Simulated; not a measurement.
Runs of the program on RbCl. It takes space group Pm-3m (No. 221, cubic). The conventional cell has a = 3.936 Å, b = 3.936 Å, c = 3.936 Å, α = 90.00°, β = 90.00°, γ = 90.00°. Rb (site symmetry m-3m) has 8 Cl at 3.41 Å as nearest neighbours. Cl (site symmetry m-3m) has 8 Rb at 3.41 Å as nearest neighbours. Measurements of this composition are mostly on another form, of space group No. 225.

```csv
screening (1/Å),gap on the mesh (eV),pressure (GPa)
0.4,5.85,0.5
0.3,(a),0.5
0.6,(b),0.6
0.2,6.33,0.5
0.15,6.49,0.5
0.1,6.66,0.5
```

Alike in all rows: task single point; level HSE06 form with a typed share of exact exchange; potentials or basis built-in PAW; no spin polarisation; cell as given; k mesh 4 × 4 × 4; cutoff (eV) 420; smearing fermi-dirac 0.05 eV.

Fill in the values left out.

(a) 6.07; (b) 5.54.

Caveats: the PAW data sets come from PBE, with cores solved anew for the run's functional, which leaves a small shift of forces and pressure; the thresholds are loose for stress.

A k mesh can miss the band edges, and the runs leave out spin-orbit coupling on Rb.

Timing: 6 timed runs behind this (inputs of 2 atoms) needed 8.3 to 9.2 s of wall time each (median 8.5 s), on 2 threads of Intel Xeon Platinum 8223CL (Skylake/Cascade Lake). The hosts were shared, so the times are rough. The program was a development build.
